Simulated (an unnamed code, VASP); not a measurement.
This is a calculation of CdSe for the unnamed code.

The input input.yaml:

```yaml
crystal:
  lattice:
    - [0.0, 2.873958, 2.873958]
    - [2.873958, 0.0, 2.873958]
    - [2.873958, 2.873958, 0.0]
  atoms:
    - { symbol: Cd, position: [0.0, 0.0, 0.0] }
    - { symbol: Se, position: [0.5, 0.5, 0.5] }
hamiltonian:
  xc: pbesol
  pseudopotentials: { kind: paw }
  dispersion: d4
kpoints:
  mp_grid: { grid: [8, 8, 8] }
scf:
  occupations: { method: fermi_dirac, width: 0.05 }
output:
  forces: true
  stress: true
  eigenvalues: true
relax:
  f_tol: 0.01
  max_steps: 40
  cell: { stress_tol: 0.05 }
```

Potentials or basis: unnamed-code PAW.

Command:

```console
$ dft run input.yaml --threads 2 --pin off --max-ram 5632MiB --backend cpu --events-out ev --progress --plain --runs-dir out
```

Q: Set up the same calculation for VASP 6.6.1. Potentials there: VASP PAW PBE potentials, release 64 (Cd, Se).

A: As run (the cutoff follows the program's own potentials):

INCAR

```
PREC = Accurate
ENCUT = 600
EDIFF = 1E-7
ISMEAR = -1
SIGMA = 0.05
LREAL = F
LASPH = T
NELM = 60
ALGO = Normal
ISIF = 3
LWAVE = F
LCHARG = F
GGA = PS
IVDW = 13
IBRION = 2
NSW = 60
EDIFFG = -0.01
```

KPOINTS

```
regular mesh
0
Gamma
  8 8 8
```

File POSCAR:

```
CdSe
1.0
    0.0000000000      2.8739580000      2.8739580000
    2.8739580000      0.0000000000      2.8739580000
    2.8739580000      2.8739580000      0.0000000000
Cd Se
1 1
Direct
    0.0000000000      0.0000000000      0.0000000000
    0.5000000000      0.5000000000      0.5000000000
```

Potentials or basis: VASP PAW PBE potentials, release 64 (Cd, Se).

Launch:

```sh
$ cat potpaw_PBE.64/Cd/POTCAR potpaw_PBE.64/Se/POTCAR > POTCAR
$ mpirun -np 1 vasp_std > vasp.out
```

Both were run:

|  | VASP | unnamed code | unnamed code less VASP |
| --- | --- | --- | --- |
| gap on the k mesh at the Fermi level, each at its own relaxed structure (eV) | none | none | - |
| relaxed volume (Å³/atom) | 21.92 | 21.79 | -0.129 |
| relaxed cell length with the largest relative difference (Å) | 3.958 | 3.950 | -0.0078 |
| energy change over the relaxation (meV/atom) | -31 | -35 | -4.3 |

A gap of «none» marks a metal or a gap that the smearing closes. The two sets of potentials don't hold the same shells in valence.

Caveats: pairwise dispersion overbinds metals, which lowers pressure and volume; the PAW data sets were made with another functional, which shifts forces and pressure a little (VASP); the plane-wave basis is chosen anew once the cell has moved, so the energies of steps on either side of that aren't comparable (unnamed code); the PAW data sets come from PBE, with cores solved anew for the run's functional, which leaves a small shift of forces and pressure (unnamed code).

How long it took:

- unnamed code: 4.9 s of wall time on 2 threads of an Arm Neoverse V2, started by `dft run input.yaml --threads 2 --pin off --max-ram 5632MiB --backend cpu --events-out ev --progress --plain --runs-dir out`.

Each run was timed once on a shared host, so it is rough. The unnamed code's time covers its whole relaxation, of 6 steps. The unnamed code was a development build. These times show the scale of the cost.
